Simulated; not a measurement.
Runs of the program on ZrS2. The structure is trigonal, space group P-3m1 (No. 164). The conventional cell has a = 3.691 Å, b = 3.691 Å, c = 6.041 Å, α = 90.00°, β = 90.00°, γ = 120.00°. Zr (site symmetry -3m) has 6 S at 2.57 Å as nearest neighbours. Around S (site symmetry 3m) lie 3 Zr at 2.57 Å. The cell is a database's computed one.

```csv
level,cutoff (eV),gap on the mesh (eV),pressure (GPa),largest force (eV/Å)
r2SCAN,201,1.36,0.0,0.02
PBE,201,(c),0.5,0.05
LDA,200,0.94,(b),0.30
PBEsol,201,0.98,-2.5,(a)
```

Alike in all rows: task band structure; potentials or basis all-electron LAPW, scalar-relativistic; no spin polarisation; cell as given; k mesh 8 × 8 × 5; smearing fermi-dirac 0.05 eV; basis error allowed 0.002 eV/atom.

Task: Fill in the values left out.

Result: (a) 0.15; (b) -4.5; (c) 1.05.

Caveats: this functional lacks dispersion, which binds the layers, so the pressure and a relaxed spacing across them are unreliable (some runs).

A k mesh can miss the band edges, and the runs leave out spin-orbit coupling on Zr.

Wall-clock times with 3 atoms in the input: LDA band structure, 13 s; PBEsol band structure, 13 s; PBE band structure, 14 s; r2SCAN band structure, 14 s. They ran on 2 threads of Arm Neoverse V1 or Arm Neoverse V2. The times give a sense of scale, and aren't a controlled comparison. The hosts were shared, and the program was a development build.
